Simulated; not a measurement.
TaF3: a run of the program with trial settings.

```yaml
crystal:
  lattice:
    - [3.9012, 0.0, 0.0]
    - [0.0, 3.9012, 0.0]
    - [0.0, 0.0, 3.9012]
  atoms:
    - { symbol: Ta, position: [0.0, 0.0, 0.0] }
    - { symbol: F, position: [0.5, 0.0, 0.0] }
    - { symbol: F, position: [0.0, 0.5, 0.0] }
    - { symbol: F, position: [0.0, 0.0, 0.5] }
basis:
  ecutwfc: 420
kpoints:
  mp_grid: { grid: [6, 6, 6] }
hamiltonian:
  xc: pbe
  dispersion: d3bj
scf:
  occupations: { method: gaussian, width: 0.1 }
output:
  forces: true
  stress: true
  eigenvalues: true
```

Command:

```bash
dft run input.yaml --threads 1 --pin off --max-ram 1331MiB --backend cpu --events-out ev --progress --plain --runs-dir out
```

Output, shortened (HF is the Harris–Foulkes energy, dr2 the density residual in eV):

```text
Pseudopotential: Ta, paw, valence charge 13, recommended cutoff 420 eV (normal)
Pseudopotential: F, paw, valence charge 7, recommended cutoff 420 eV (normal)
Crystal: 4 atoms, lattice volume = 59.374 Å³
Basis set: ecut = 420 eV, 1189 PW (Γ), exchange–correlation on 54×54×54 points (8 copies of the dense FFT grid, shifted against one another)
Bands: 21, of which v1, the nominal top of the filled ones, is band 17 counted from 1 (16 counted from 0)
Symmetry: 48 space group operations
Space group: Pm-3m (ITA 221), of the structure as read, at distance tolerance 3.9e-5 Å
k-points: 20 of 216
Initial density: superposition of atomic densities, corrected by the library's trained network
SCF iter   1: HF=-12358.301168 eV  Δρ=2.58e-3  dr2=3.07e-3
SCF iter   2: HF=-12358.301899 eV  Δρ=9.62e-4  dr2=4.85e-4
SCF iter   3: HF=-12358.301872 eV  Δρ=6.84e-4  dr2=2.01e-4
SCF iter   4: HF=-12358.301827 eV  Δρ=1.13e-4  dr2=7.27e-6
SCF iter   5: HF=-12358.300099 eV  Δρ=5.02e-5  dr2=4.14e-7
SCF iter   6: F=-12358.300099 eV  HF=-12358.300099 eV  Δρ=4.95e-6  dr2=1.18e-8
SCF 1 converged in 6 iterations: F = -12358.300099 eV  dr2 = 1.18e-8
SCF converged after 6 iterations
Free energy (F): -12358.300099 eV
E sigma→0 (E₀):  -12358.292224 eV
Entropy (-TS):   -0.015749 eV (-3.937 meV/atom)
Fermi energy:    10.272605 eV
--- Forces (eV/Å), atoms counted from 1 ---
  atom   1  Ta    -0.00000000     0.00000000    -0.00000000
  atom   2  F      0.00000000    -0.00000000    -0.00000000
  atom   3  F      0.00000000     0.00000000     0.00000000
  atom   4  F      0.00000000     0.00000000    -0.00000000
--- Stress (GPa, compression-positive) ---
       23.975042      -0.000000      -0.000000
        0.000000      23.975042       0.000000
        0.000000      -0.000000      23.975042
  P = ⅓ Tr σ = 23.9750 GPa (239.750 kbar)
```

These settings were drawn at random to show what each does; none of the numbers is a converged property of the crystal.

Wall time of the runs with 4 atoms in the input: PBE+D3(BJ) single point, 0.63 s; PBE single point, 0.66 s. They ran on one thread (processor not recorded). The times give a sense of scale, and aren't a controlled comparison. The program was a development build.
